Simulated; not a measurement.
# Pd (Im-3m): a series of runs, part 2 of 2

Earlier steps stand in the parts before.

### 3 Phonons, PBEsol

input.yaml reads:

```yaml
crystal:
  lattice:
    - [-1.572281, 1.572281, 1.572281]
    - [1.572281, -1.572281, 1.572281]
    - [1.572281, 1.572281, -1.572281]
  atoms:
    - { symbol: Pd, position: [0.0, 0.0, 0.0] }
hamiltonian:
  xc: pbesol
  pseudopotentials: { kind: paw }
kpoints:
  mp_grid: { grid: [10, 10, 10] }
scf:
  occupations: { method: fermi_dirac, width: 0.05 }
phonons:
  method: dfpt
  qmesh: [2, 2, 2]
  temperatures: { t_max: 1000, t_step: 100 }
  qpath:
    path:
      - [[0.0, 0.0, 0.0], [0.5, -0.5, 0.5], [0.0, 0.0, 0.5], [0.0, 0.0, 0.0], [0.25, 0.25, 0.25], [0.5, -0.5, 0.5]]
      - [[0.25, 0.25, 0.25], [0.0, 0.0, 0.5]]
    npoints: 8
```

Potentials or basis: built-in PAW.

Run with:

```sh
> dft run input.yaml --threads 2 --pin off --max-ram 5632MiB --backend cpu --events-out ev --progress --plain --runs-dir out
```

Log:

```text
Warning: RAYON_NUM_THREADS=2 ignored (pool sized by the plan → 2); use --threads N
Engine: dft, x86_64-unknown-linux-gnu
Pseudopotentials: kind: paw
Pseudopotential: Pd, paw, valence charge 18, recommended cutoff 420 eV (normal), Pd.paw
Functional definition: PBEsol
  exchange = pbesol_x
  correlation = pbesol_c
Crystal: 1 atoms, lattice volume = 15.547 Å³
Basis set: ecut = 420 eV, 321 PW (Γ), exchange–correlation on 40×40×40 points (8 copies of the dense FFT grid, shifted against one another)
Bands: 13, of which v1, the nominal top of the filled ones, is band 9 counted from 1 (8 counted from 0)
Symmetry: 48 space group operations
k-points: 47 of 1000
Non-local potential: Pd, projectors of the file, l = 0: 2, l = 1: 2, l = 2: 2, l = 3: 1
PAW form: soft (Blöchl's): semilocal exchange-correlation on the pseudo side does not see the compensation charge
PAW frozen core: Pd, regenerated for the run's functional, and the local potential with it (the file was generated under x = pbe(κ = 0.804, μ = 0.2195149727645171), c = pbe(β = 0.06672455060314922))
PAW one-centre angular grid: Pd, 590 points (default); XC on 64 Gauss nodes
Initial density: superposition of atomic densities (neutral atoms: chi_scale 0, normalization atom), corrected by the library's trained network
Initial wavefunctions: pseudopotential atomic-orbital guess
Functional: x = pbesol(κ = 0.804, μ = 0.12345679012345678), c = pbesol(β = 0.046)
SCF iter   1: F=—  HF=-6906.573233 eV  |F-HF|=—  |Δ(HF+E_count)|=         —  Δρ=1.05e-2  dr2=1.56e-2  ethr=1.77e-3  ⟨swp⟩=5.3  Hψ=3487  notcnv=0
preconditioner: auto → none  [metal: Δε(μ)=0.075 eV  Ē_g=13.553 eV  σ=0.050 eV  W_gap=0.32  n_scr=0 (ndim 8)  ℏωp=29.8 eV  f_vac=0.000  D(μ)=1.29/eV (n_scr^D=12)]
SCF iter   2: F=—  HF=-6906.571055 eV  |F-HF|=—  |Δ(HF+E_count)|=   2.18e-3  Δρ=6.68e-3  dr2=6.05e-3  ethr=8.68e-5  ⟨swp⟩=2.6  Hψ=1473  notcnv=0
SCF iter   3: F=—  HF=-6906.569416 eV  |F-HF|=—  |Δ(HF+E_count)|=   1.64e-3  Δρ=1.01e-3  dr2=3.08e-5  ethr=3.36e-5  ⟨swp⟩=2.1  Hψ=936  notcnv=0
SCF iter   4: F=—  HF=-6906.569466 eV  |F-HF|=—  |Δ(HF+E_count)|=   5.04e-5  Δρ=9.40e-5  dr2=5.70e-7  ethr=1.71e-7  ⟨swp⟩=2.7  Hψ=1053  notcnv=0
SCF iter   5: F=—  HF=-6906.569462 eV  |F-HF|=—  |Δ(HF+E_count)|=   3.61e-6  Δρ=2.30e-5  dr2=2.92e-8  ethr=3.17e-9  ⟨swp⟩=2.7  Hψ=1084  notcnv=0
SCF iter   6: F=—  HF=-6906.569462 eV  |F-HF|=—  |Δ(HF+E_count)|=   7.42e-9  Δρ=6.49e-7  dr2=2.29e-11  ethr=1.62e-10  ⟨swp⟩=1.5  Hψ=802  notcnv=0
SCF iter   7: F=-6906.569462 eV  HF=-6906.569462 eV  |F-HF|=9.09e-13  |Δ(HF+E_count)|=  9.09e-12  Δρ=7.16e-8  dr2=3.10e-13  ethr=1.00e-12  ⟨swp⟩=4.9  Hψ=2223  notcnv=0
SCF 1 converged in 7 iterations: F = -6906.569462 eV  dr2 = 3.10e-13
NSCF: frozen V_eff on 47 k-points
NSCF: frozen V_eff on 102 k-points
DFPT response loops at q = (0, 0, 0) (fractional): preconditioner auto → Kerker (q_TF=auto, 2.796 Å⁻¹) (partly filled bands, converged f_vac=0.000); β = 1.00, the filter's whole step (`scf.mixing.beta` (0.50) is not read by the response loops under this deck's `scf.mixing.preconditioner`; to damp them name `kerker` or `kerker_dos`, under which they read `scf.mixing.beta`, and type it under 1.00, their step now; both keys bind the ground state too); Broyden in place of MSR1
NSCF: frozen V_eff on 564 k-points
DFPT response loops at q = (0, 0, -0.5) (fractional): mixed as the last ones told, above
NSCF: frozen V_eff on 204 k-points
DFPT response loops at q = (-0.5, -0.5, -0.5) (fractional): mixed as the last ones told, above
SCF converged after 7 iterations
Free energy (F): -6906.569462 eV
Harris-Foulkes:  -6906.569462 eV  (|F-HF|=9.09e-13)
Internal energy: -6906.557643 eV  (E = F + TS)
E sigma→0 (E₀):  -6906.563553 eV
Entropy (-TS):   -0.011819 eV (-11.819 meV/atom)
Fermi energy:    18.286483 eV
--- Per-component energies (eV) ---
  E_band       = -160.025655
  E_kinetic    = 512.379265
  E_local      = -1822.274556  (includes V_loc(G=0)·N_el)
  E_nonlocal   = 219.493209
  E_hartree    = 735.178484
  E_xc         = -167.051442
  E_vxc        = -210.327792  (∫ρ·V_xc dr)
  E_paw        = -3684.878701  (= ΣΔE_a)
  E_vpaw       = -329.652922  (= ΣTr[D̂ρ^β])
  E_aug_tail   = 0.000173  (compensation charges beyond the density's cutoff)
  E_ewald      = -2699.706598
  E_core_change = 0.302524  (= ΣΔE_core)
  E_smearing   = -0.011819  (= −TS)
  E_closure    = 0.000000  (closes the sum)
  Σ components = -6906.569462   (vs F -6906.569462, Δ=0.00e0)
--- Band table (eV; the first three rows and the last of 47) ---
  k-point 0: bands = ["-65.5933", "-31.1424", "-31.1424", "-31.1424", "11.4431", "15.5337", "15.5337", "15.5337", "17.4120", "17.4120", "37.2752", "37.2752", "37.2752"]
  k-point 1: bands = ["-65.5888", "-31.1764", "-31.1542", "-31.1422", "11.8057", "15.4159", "15.5376", "15.7866", "17.2834", "17.4214", "36.9481", "37.2735", "37.6923"]
  k-point 2: bands = ["-65.5769", "-31.2649", "-31.1850", "-31.1417", "12.7340", "15.1202", "15.5873", "16.4952", "17.1110", "17.4565", "34.9410", "36.4901", "38.8004"]
  k-point 46: bands = ["-65.5093", "-31.4023", "-31.4023", "-31.4023", "13.4370", "13.4370", "18.4810", "18.4810", "18.4810", "27.2289", "27.2289", "27.2289", "34.9411"]
--- Phonons (Γ-DFPT): 1 representative perturbation + reference (Σ response iterations 4) ---
  ASR residual: 6.376e-4 → 0.000e0 eV/Å²; symmetrization residual: 3.032e-12 eV/Å²
  ASR residual per site (eV/Å²): 6.38e-4
  Γ frequencies (cm⁻¹): 0.00 0.00 0.00
--- Phonons (arbitrary-q DFPT): 3 irreducible q on the 2×2×2 mesh ---
  q = [0.0000, 0.0000, 0.0000] (star 1, of the zone-centre solve; hermiticity 1.39e-9, symmetrization 4.75e-9): -0.00 -0.00 -0.00
  q = [0.0000, 0.0000, -0.5000] (star 6, 2 solved perturbations in 453 linear systems a pass and spin channel, the states on 282 of 1000 k-point pairs; hermiticity 5.98e-9, symmetrization 4.80e-9): -14.76 136.96 196.07
  q = [-0.5000, -0.5000, -0.5000] (star 1, 1 solved perturbation on 102 of 1000 k-point pairs; hermiticity 1.49e-9, symmetrization 7.44e-10): 179.40 179.40 179.40
  sum rule: each row above includes the acoustic sum rule's correction from the zone centre's row sums; it moved no ω² by more than (1.28 cm⁻¹)²
  mesh force constants: q→R imaginary residual 0.00e0; ASR residual 6.376e-4 → 0.000e0 eV/Å²; symmetrization residual 2.665e-15 eV/Å²
  interpolated dispersion: 50 rows × 3 modes
  density of states and harmonic sums: on the 28×28×28 q-mesh, interpolated from the force constants of a 2×2×2 supercell (no non-analytic term)
  largest difference from the sums on the solved wave vectors: F 2.38e-1 eV, S 3.34e-4 and C_V 9.63e-5 eV/K
  zero-point energy: 0.023459 eV/cell   skipped modes (ω ≤ 0): 17, of them read as no rigid motion or as one in doubt: 14 (7.380e-3 modes/cell left out, lowest -14.76 cm⁻¹)   left out of the sums: 2.51e-3 of the cell's modes: C_V's classical limit lies that fraction below 3 k_B per atom; for a crystal, a wire or a layer, F and S can be off by more, and a phonons.interpolated_qmesh denser along its periods is the remedy for the sampling
```

phdos.tsv:

```text
# omega_inv_cm	omega_thz	g_bin_mean(omega)[modes/inv_cm]
# format = dft-phdos/2
# interpolated_qmesh = 28 28 28
# force_constants_supercell = 2 2 2
# lo_to_splitting: not included (the non-analytic LO-TO correction is not applied to the interpolated dynamical matrix; polar crystals: no LO-TO splitting at GAMMA, and LO and other optical branches, acoustic branches and sound speeds, and with them the density of states and the thermodynamics, can be off between the wave vectors that the force constants were sampled on, most near GAMMA; a larger extent of the force constants narrows that region and is not shown to mend the acoustic slopes)
# g_bin_mean(omega): the modes in a bin one row spacing wide, centred on omega, divided by that spacing. A flat band (one whose frequency is the same at every q-point) is counted whole in the row whose bin holds it (on the edge of two bins, in the lower row). The modes of the run's own cell are the sum of g_bin_mean times the row spacing in inv_cm (a plain sum, not the trapezoid rule); for a one-atom cell on a GAMMA-only q-mesh every row is zero, so that sum is 0, not 3
-14.755874	-0.442370	2.316188e-7
-14.334214	-0.429729	3.819807e-6
-13.912554	-0.417088	1.074340e-5
-13.490894	-0.404447	1.968663e-5
-13.069234	-0.391806	3.023504e-5
-12.647574	-0.379165	4.212495e-5
[... 493 lines left out ...]
195.652506	5.865515	2.551390e-3
196.074166	5.878156	1.344124e-4
```

Wall time 7.7 s (2 threads of AMD EPYC 7R43 (Zen 3), shared host); peak memory 0.47 GiB.

Results:

```
Free energy              : -6906.5695 eV
Band gap on the k mesh   : none (metal or under the smearing width)
Highest phonon frequency : 196 cm⁻¹
```

Levels at points of the mesh, in eV from the Fermi level:
| k point | band 5 | band 6 | band 7 | band 8 | band 9 | band 10 | band 11 | band 12 | band 13 |
| --- | --- | --- | --- | --- | --- | --- | --- | --- | --- |
| (0.00, 0.00, 0.00) | -6.84 | -2.75 | -2.75 | -2.75 | -0.87 | -0.87 | 18.99 | 18.99 | 18.99 |
| (0.00, 0.00, -0.50) | -4.95 | -3.87 | -0.95 | -0.66 | 0.55 | 1.40 | 7.46 | 14.86 | 17.18 |
| (-0.50, -0.50, -0.50) | -4.85 | -4.85 | 0.19 | 0.19 | 0.19 | 8.94 | 8.94 | 8.94 | 16.65 |

Phonon frequencies in cm⁻¹ (negative: imaginary):
| q point | frequencies |
| --- | --- |
| (0.000, 0.000, 0.000) | 0 0 0 |
| (0.000, 0.000, -0.500) | -15 137 196 |
| (-0.500, -0.500, -0.500) | 179 179 179 |

Caveat: some modes are imaginary; the q mesh is small, so phonon branches between its points and thermal values are rough; the PAW data sets come from PBE, with cores solved anew for the run's functional, which leaves a small shift of forces and pressure.

### 4 Elastic constants, PBEsol

input.yaml reads:

```yaml
crystal:
  lattice:
    - [-1.572281, 1.572281, 1.572281]
    - [1.572281, -1.572281, 1.572281]
    - [1.572281, 1.572281, -1.572281]
  atoms:
    - { symbol: Pd, position: [0.0, 0.0, 0.0] }
hamiltonian:
  xc: pbesol
  pseudopotentials: { kind: paw }
kpoints:
  mp_grid: { grid: [10, 10, 10] }
scf:
  occupations: { method: fermi_dirac, width: 0.05 }
output:
  forces: true
  stress: true
elastic:
  mode: clamped_ion
  stencil: two_point
```

Run with:

```sh
> dft run input.yaml --threads 2 --pin off --max-ram 5632MiB --backend cpu --events-out ev --progress --plain --runs-dir out
```

Wall time 3.8 s (2 threads of AMD EPYC 7R43 (Zen 3), shared host); peak memory 0.36 GiB.

It converged, with:

| Quantity | Value |
| --- | --- |
| Free energy | -6906.5695 eV |
| Pressure | -10.0 GPa |
| Band gap on the k mesh | none (metal or under the smearing width) |
| Elastic constants C11, C12, C44 | 125, 146, 81 GPa |
| Voigt bulk modulus | 139 GPa |

Levels at points of the mesh, in eV from the Fermi level:
```
              k point  band 5  band 6  band 7  band 8  band 9  band 10  band 11  band 12  band 13
   (0.00, 0.00, 0.00)   -6.84   -2.75   -2.75   -2.75   -0.87    -0.87    18.99    18.99    18.99
  (0.00, 0.00, -0.50)   -4.95   -3.87   -0.95   -0.66    0.55     1.40     7.46    14.86    17.18
(-0.50, -0.50, -0.50)   -4.85   -4.85    0.19    0.19    0.19     8.94     8.94     8.94    16.65
```

Elastic tensor in Voigt notation (GPa, in the Cartesian axes of the cell as first typed):
```
125 146 146   0   0   0
146 125 146   0   0   0
146 146 125   0   0   0
  0   0   0  81   0   0
  0   0   0   0  81   0
  0   0   0   0   0  81
```

Caveat: the cell is more than 3 GPa from zero pressure, which shifts response properties; the elastic tensor has a negative eigenvalue, so either the cell is unstable as it stands or the mesh is too thin; the PAW data sets come from PBE, with cores solved anew for the run's functional, which leaves a small shift of forces and pressure.

### 5 Summary

```csv
task,spin,k mesh,points for each segment of the path,q mesh,atoms under strain,gap on the mesh (eV),pressure (GPa)
band structure,"SOC, no magnetisation",12 × 12 × 12,14,-,-,none,-9.9
phonons,off,10 × 10 × 10,8,2 × 2 × 2,-,none,-
elastic constants,off,10 × 10 × 10,-,-,clamped,none,-10.0
```

Alike in all rows: level PBEsol; potentials or basis built-in PAW; cell as given; cutoff (eV) 420; smearing fermi-dirac 0.05 eV.

Caveats: the PAW data sets come from PBE, with cores solved anew for the run's functional, which leaves a small shift of forces and pressure; some modes are imaginary (some runs); the cell is more than 3 GPa from zero pressure, which shifts response properties (some runs); the elastic tensor has a negative eigenvalue, so either the cell is unstable as it stands or the mesh is too thin (some runs).

Total energies depend on the potentials used, so only differences within one code and one set of settings carry meaning.
